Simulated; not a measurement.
Calculated quadrupolar parameters for Ca3Al2N4

The cell is a computed structure from the Materials Project (it need not be an observed phase), taken as it stands.

```cif
data_Ca3Al2N4
_symmetry_space_group_name_H-M 'C2/c'
_symmetry_Int_Tables_number 15
_cell_length_a 10.5869
_cell_length_b 8.2366
_cell_length_c 5.4964
_cell_angle_alpha 90.000
_cell_angle_beta 92.132
_cell_angle_gamma 90.000
loop_
_atom_site_label
_atom_site_type_symbol
_atom_site_symmetry_multiplicity
_atom_site_Wyckoff_symbol
_atom_site_fract_x
_atom_site_fract_y
_atom_site_fract_z
Ca1 Ca 8 f 0.3841 0.3624 0.4549
Ca3 Ca 4 e 0.5000 0.8986 0.2500
Al Al 8 f 0.2954 0.1189 0.0877
N11 N 8 f 0.3773 0.3190 0.9801
N12 N 8 f 0.3367 0.9269 0.9177
```

One atom of each set is listed; the run and its k-mesh use a cell of 18 atoms with edges of 6.71, 6.71, 5.50 Å.

Level of theory: DFT, PBE, plane waves and PAW, scalar-relativistic, 420 eV cutoff, Γ-centred 5×5×5 k-points, Fermi–Dirac smearing 0.02 eV.

C_Q = eQV_zz/h, which is 24.18 MHz for Q = 1 b and V_zz = 10²¹ V/m²; η = (V_xx − V_yy)/V_zz. ν_Q = 3|C_Q|/[2I(2I − 1)].

43Ca: I = 7/2, Q = -40.80 mb; ²⁷Al: I = 5/2, Q = 146.6 mb; N-14: I = 1, Q = 20.44 mb. Quadrupole moments are those of Pyykkö's year-2017 table.

| site | atoms | first shell | C_Q (MHz) | η | ν_Q (MHz) |
| --- | --- | --- | --- | --- | --- |
| Ca1 | 4 | 6 N at 2.44–2.91 Å; also 1 Al at 2.84 Å, 1 Ca at 2.93 Å | -3.28 | 0.32 | 0.234 |
| Ca3 | 2 | 6 N at 2.45–2.57 Å | 2.97 | 0.61 | 0.212 |
| Al | 4 | 4 N at 1.89–1.96 Å | 4.88 | 0.53 | 0.732 |
| N11 | 4 | 2 Al at 1.92–1.96 Å, angle 82°; also 5 Ca at 2.56–2.91 Å | 0.434 | 0.61 | 0.650 |
| N12 | 4 | 2 Al at 1.89–1.90 Å, 4 Ca at 2.44–2.52 Å | -0.550 | 1.00 | 0.825 |

The largest force is 0.3 eV/Å, so the atoms aren't at the calculated equilibrium and relaxing them would move these values. Where η is near 1 the sign of V_zz means little.

A run of the calculation behind this (18 atoms in its input) took 49 s of wall time on one thread of Intel Xeon Platinum 8375C (Ice Lake). Launch command: `dft run input.yaml --threads 1 --pin off --max-ram 2560MiB --backend cpu --events-out ev --progress --plain --runs-dir out`. The host was shared, so the time is rough. The program was a development build.
